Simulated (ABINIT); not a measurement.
Crystal: DyN.

```xyz
2
Lattice="0.0000 2.4525 2.4525 2.4525 0.0000 2.4525 2.4525 2.4525 0.0000" Properties=species:S:1:pos:R:3 pbc="T T T"
Dy    0.0000    0.0000    0.0000
N     2.4525    2.4525    2.4525
```

```yaml
Program: ABINIT 10.8.3 (patched build)
Task: relaxation of cell and atoms
Functional: PBEsol
Potentials_or_basis: JTH PAW PBE v2.0
Cutoff: 707 eV
k_mesh: 7 × 7 × 7
Occupations: fermi-dirac, width 0.05 eV
Spin: collinear spin, ferromagnetic start
Starting_moments: "[5.0, 0.0] μB"
```

At the start: pressure -5.0 GPa; volume 14.75 Å³/atom.

Question: How do energy, volume and symmetry change on relaxing?

Answer: Over 4 steps the energy falls by 7.7 meV/atom and the volume is 14.27 Å³/atom (-3.2 %); space group Fm-3m (No. 225, to 0.05 Å); moment 5.03 μB per cell.

Step by step:
| step | energy change (eV) | largest force (eV/Å) | pressure (GPa) | volume (Å³) |
| --- | --- | --- | --- | --- |
| 1 | 0.0000 | 0.0000 | -4.95 | 29.50 |
| 2 | -0.0108 | 0.0000 | -2.77 | 29.06 |
| 3 | -0.0153 | 0.0000 | 0.14 | 28.52 |
| 4 | -0.0153 | 0.0000 | 0.00 | 28.55 |

Final structure:
```cif
data_structure
_symmetry_space_group_name_H-M 'P 1'
_symmetry_Int_Tables_number 1
_cell_length_a 3.4304
_cell_length_b 3.4304
_cell_length_c 3.4304
_cell_angle_alpha 60.000
_cell_angle_beta 60.000
_cell_angle_gamma 60.000
_cell_volume 28.55
loop_
_atom_site_label
_atom_site_type_symbol
_atom_site_fract_x
_atom_site_fract_y
_atom_site_fract_z
_atom_site_occupancy
Dy1 Dy 0.00000 0.00000 0.00000 1
N1 N 0.50000 0.50000 0.50000 1
```

Caveat: the magnetic or orbital state may not be the lowest; the PAW data sets were made with another functional, which shifts forces and pressure a little; without U or exact exchange the f levels are misplaced, which can close gaps and shift moments and volumes.

The PBEsol cell relaxation behind this (2 atoms in its input) took 7 min of wall time on one thread of Intel Xeon 6975P-C (Granite Rapids). The command was `abinit run.abi > log 2>&1`. The host was shared, so the time is rough.
